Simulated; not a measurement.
Step by step: Ga, 20 steps of 1.5 fs from 1200 K

Theory: DFT, r2SCAN, all-electron LAPW, scalar-relativistic.

Command: `dft run input.yaml --threads 2 --pin off --max-ram 4096MiB --backend cpu --events-out ev --progress --plain --runs-dir out` The run took 30 min on 2 threads of Arm Neoverse V1, on a shared host, peak memory 0.86 GiB.

```yaml
crystal:
  lattice:
    - [2.766, -8.053, 0.0]
    - [1.383, 4.0265, 0.0]
    - [-0.1174474948, 0.0, 3.3299294416]
  atoms:
    - { symbol: Ga, position: [0.4345, 0.131, 0.25] }
    - { symbol: Ga, position: [0.9345, 0.131, 0.25] }
    - { symbol: Ga, position: [0.0655, 0.869, 0.75] }
    - { symbol: Ga, position: [0.5655, 0.869, 0.75] }
kpoints:
  mp_grid: { grid: [4, 7, 6] }
scf:
  occupations: { method: fermi_dirac, width: 0.08 }
hamiltonian:
  xc: r2scan
  pseudopotentials: { kind: all_electron, lapw: { basis_error: 0.001 } }
output:
  forces: true
  stress: true
md:
  timestep: 1.5
  n_steps: 20
  ensemble: nvt_langevin
  temperature: 1200
  initial_velocities: maxwell_boltzmann
  seed: 80979
```

The cell comes from COD entry 9011089, which wasn't checked; take it as a given geometry.

Each frame lists Cartesian positions (Å) and forces (eV/Å). Free energies count from the first step, -211635.1212 eV.

Step 0 (t = 0.0 fs): E = 0.0 meV, T = 900 K

```
Ga    1.3536   -2.9716    0.8325     0.018   0.214  -0.001
Ga    2.7366   -6.9981    0.8325     0.018   0.214  -0.001
Ga    1.2949    2.9716    2.4974    -0.018  -0.214   0.001
Ga    2.6779   -1.0549    2.4974    -0.018  -0.214   0.001
```

Step 1 (t = 1.5 fs): E = -2.4 meV, T = 747 K

```
Ga    1.3584   -2.9643    0.8337    -0.008   0.177  -0.005
Ga    2.7308   -6.9974    0.8355     0.045   0.188  -0.016
Ga    1.2976    2.9636    2.4899    -0.033  -0.182   0.017
Ga    2.6768   -1.0531    2.5004    -0.003  -0.183   0.003
```

Step 2 (t = 3.0 fs): E = -3.8 meV, T = 695 K

```
Ga    1.3629   -2.9567    0.8336    -0.030   0.145  -0.008
Ga    2.7265   -6.9960    0.8393     0.066   0.166  -0.030
Ga    1.2994    2.9575    2.4826    -0.047  -0.154   0.033
Ga    2.6752   -1.0502    2.5032     0.011  -0.157   0.004
```

Step 3 (t = 4.5 fs): E = -4.4 meV, T = 801 K

```
Ga    1.3684   -2.9486    0.8318    -0.052   0.114  -0.008
Ga    2.7224   -6.9947    0.8434     0.087   0.145  -0.041
Ga    1.3000    2.9509    2.4766    -0.059  -0.126   0.045
Ga    2.6729   -1.0463    2.5051     0.024  -0.133   0.004
```

Step 4 (t = 6.0 fs): E = -4.3 meV, T = 881 K

```
Ga    1.3748   -2.9409    0.8297    -0.078   0.086  -0.009
Ga    2.7176   -6.9939    0.8475     0.112   0.121  -0.051
Ga    1.2996    2.9428    2.4712    -0.067  -0.095   0.056
Ga    2.6709   -1.0416    2.5066     0.033  -0.112   0.003
```

Step 5 (t = 7.5 fs): E = -3.2 meV, T = 929 K

```
Ga    1.3827   -2.9335    0.8279    -0.108   0.061  -0.012
Ga    2.7133   -6.9937    0.8515     0.140   0.099  -0.062
Ga    1.2979    2.9349    2.4648    -0.069  -0.069   0.069
Ga    2.6689   -1.0370    2.5075     0.038  -0.091   0.005
```

Step 6 (t = 9.0 fs): E = -1.4 meV, T = 920 K

```
Ga    1.3912   -2.9264    0.8259    -0.140   0.038  -0.016
Ga    2.7095   -6.9931    0.8543     0.168   0.077  -0.073
Ga    1.2948    2.9274    2.4573    -0.065  -0.045   0.082
Ga    2.6671   -1.0325    2.5078     0.038  -0.070   0.007
```

Step 7 (t = 10.5 fs): E = +0.7 meV, T = 872 K

```
Ga    1.3981   -2.9187    0.8242    -0.168   0.015  -0.019
Ga    2.7058   -6.9921    0.8559     0.192   0.054  -0.082
Ga    1.2907    2.9207    2.4490    -0.056  -0.020   0.094
Ga    2.6659   -1.0281    2.5091     0.033  -0.048   0.007
```

Step 8 (t = 12.0 fs): E = +3.3 meV, T = 758 K

```
Ga    1.4040   -2.9107    0.8239    -0.194  -0.009  -0.023
Ga    2.7023   -6.9910    0.8579     0.213   0.032  -0.091
Ga    1.2865    2.9153    2.4403    -0.044   0.002   0.107
Ga    2.6658   -1.0245    2.5123     0.025  -0.025   0.007
```

Step 9 (t = 13.5 fs): E = +6.4 meV, T = 730 K

```
Ga    1.4097   -2.9031    0.8244    -0.220  -0.033  -0.028
Ga    2.6991   -6.9906    0.8604     0.234   0.013  -0.101
Ga    1.2824    2.9103    2.4322    -0.030   0.020   0.121
Ga    2.6665   -1.0221    2.5161     0.016   0.000   0.007
```

Step 10 (t = 15.0 fs): E = +10.0 meV, T = 724 K

```
Ga    1.4153   -2.8951    0.8245    -0.244  -0.061  -0.032
Ga    2.6966   -6.9923    0.8633     0.253   0.001  -0.110
Ga    1.2787    2.9048    2.4247    -0.022   0.035   0.134
Ga    2.6666   -1.0200    2.5199     0.013   0.025   0.008
```

Step 11 (t = 16.5 fs): E = +14.4 meV, T = 820 K

```
Ga    1.4216   -2.8869    0.8239    -0.271  -0.093  -0.036
Ga    2.6939   -6.9952    0.8665     0.274  -0.008  -0.118
Ga    1.2767    2.8982    2.4176    -0.023   0.049   0.146
Ga    2.6660   -1.0181    2.5232     0.019   0.052   0.008
```

Step 12 (t = 18.0 fs): E = +20.2 meV, T = 807 K

```
Ga    1.4285   -2.8790    0.8223    -0.306  -0.128  -0.040
Ga    2.6892   -6.9970    0.8694     0.304  -0.022  -0.124
Ga    1.2751    2.8913    2.4106    -0.027   0.064   0.156
Ga    2.6644   -1.0167    2.5258     0.029   0.085   0.007
```

Step 13 (t = 19.5 fs): E = +27.5 meV, T = 994 K

```
Ga    1.4343   -2.8700    0.8206    -0.346  -0.169  -0.047
Ga    2.6826   -6.9981    0.8723     0.338  -0.038  -0.131
Ga    1.2734    2.8844    2.4027    -0.031   0.082   0.168
Ga    2.6627   -1.0159    2.5269     0.039   0.125   0.010
```

Step 14 (t = 21.0 fs): E = +35.8 meV, T = 919 K

```
Ga    1.4390   -2.8596    0.8195    -0.382  -0.215  -0.058
Ga    2.6761   -6.9994    0.8754     0.368  -0.053  -0.139
Ga    1.2718    2.8782    2.3939    -0.038   0.099   0.181
Ga    2.6614   -1.0153    2.5273     0.052   0.169   0.016
```

Step 15 (t = 22.5 fs): E = +44.1 meV, T = 868 K

```
Ga    1.4421   -2.8489    0.8184    -0.410  -0.260  -0.070
Ga    2.6706   -7.0006    0.8785     0.390  -0.065  -0.148
Ga    1.2700    2.8731    2.3846    -0.045   0.116   0.196
Ga    2.6596   -1.0144    2.5276     0.065   0.209   0.022
```

Step 16 (t = 24.0 fs):

```
Ga    1.4441   -2.8386    0.8171
Ga    2.6660   -7.0025    0.8807
Ga    1.2690    2.8680    2.3749
Ga    2.6565   -1.0138    2.5275
```

Step 17 (t = 25.5 fs): E = +62.5 meV, T = 990 K

```
Ga    1.4474   -2.8282    0.8163    -0.455  -0.357  -0.096
Ga    2.6616   -7.0048    0.8817     0.424  -0.077  -0.163
Ga    1.2696    2.8626    2.3646    -0.085   0.145   0.226
Ga    2.6524   -1.0131    2.5272     0.116   0.288   0.034
```

Step 18 (t = 27.0 fs): E = +74.2 meV, T = 1159 K

```
Ga    1.4510   -2.8166    0.8158    -0.483  -0.412  -0.112
Ga    2.6569   -7.0073    0.8815     0.445  -0.080  -0.170
Ga    1.2704    2.8579    2.3532    -0.111   0.158   0.241
Ga    2.6488   -1.0129    2.5269     0.148   0.334   0.041
```

Step 19 (t = 28.5 fs): E = +87.3 meV, T = 1223 K

```
Ga    1.4535   -2.8034    0.8157    -0.506  -0.473  -0.131
Ga    2.6527   -7.0098    0.8810     0.462  -0.083  -0.177
Ga    1.2705    2.8543    2.3407    -0.135   0.171   0.260
Ga    2.6461   -1.0133    2.5266     0.178   0.385   0.049
```

Step 20 (t = 30.0 fs): E = +100.8 meV, T = 1292 K

```
Ga    1.4550   -2.7897    0.8153    -0.522  -0.533  -0.150
Ga    2.6489   -7.0125    0.8801     0.473  -0.081  -0.185
Ga    1.2712    2.8511    2.3278    -0.164   0.183   0.279
Ga    2.6428   -1.0127    2.5262     0.212   0.431   0.056
```

Give the energy and forces of step 16.

E = +52.5 meV, T = 868 K
```
Ga    1.4441   -2.8386    0.8171    -0.430  -0.307  -0.082
Ga    2.6660   -7.0025    0.8807     0.405  -0.072  -0.156
Ga    1.2690    2.8680    2.3749    -0.061   0.131   0.211
Ga    2.6565   -1.0138    2.5275     0.086   0.248   0.028
```

What is the mean temperature over the last 11 frames?

970 K; so short a run of so small a cell isn't equilibrated.
